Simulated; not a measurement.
**Field gradients at the nuclei in SnS₂ at a changed volume**

The cell is an entry of the Crystallography Open Database (COD), relaxed with PBE at fixed cell and then changed (volume scaled by 0.94, ions relaxed).

```
Sn S
1.0
     3.53141    0.00000    0.00000
    -1.76570    3.05829    0.00000
     0.00000    0.00000    5.34854
Sn S
1 2
Direct
  0.00000 0.00000 0.00000
  0.66667 0.33333 0.72072
  0.33333 0.66667 0.27928
```

Atoms are numbered from 1 in the order listed; like atoms form one site, named after its first atom.

All values are calculated (DFT, PBE, plane waves and PAW, scalar-relativistic, 420 eV cutoff, Γ-centred 14×14×8 k-points, Fermi–Dirac smearing 0.02 eV), not measured.

Conventions: |V_zz| ≥ |V_yy| ≥ |V_xx|, η = (V_xx − V_yy)/V_zz, C_Q = eQV_zz/h.

S-33: I = 3/2, Q = -69.40 mb. Q values from Pyykkö, Mol. Phys. 116, 1328 (2018).

```
site  atoms (order as listed)     first shell  V_zz (10²¹ V/m²)     η  C_Q (MHz)
  Sn                        1   6 S at 2.53 Å              0.39  0.00          –
   S                     2, 3  3 Sn at 2.53 Å             -2.07  0.00       3.48
```

An axis of threefold or higher order runs through Sn and S, so V_zz lies along it and η is zero.

Sn has no stable isotope with a ground-state quadrupole moment in the table, so no C_Q is given.

Without spin–orbit coupling (the program notes it for Sn) the gradients can shift by some per cent, and by up to a factor of two, as the program warns. At this changed cell the PBE pressure is 13 GPa.

The relaxation (4 steps) took 20 s of wall time (20 s of CPU time) and 0.55 GiB at its peak, on 1 thread of Intel Xeon 6975P-C (Granite Rapids) (x86_64; 16 cores open to the job, memory cap 3.0 GiB, no GPU), a shared host with a load of 0.6 a core.
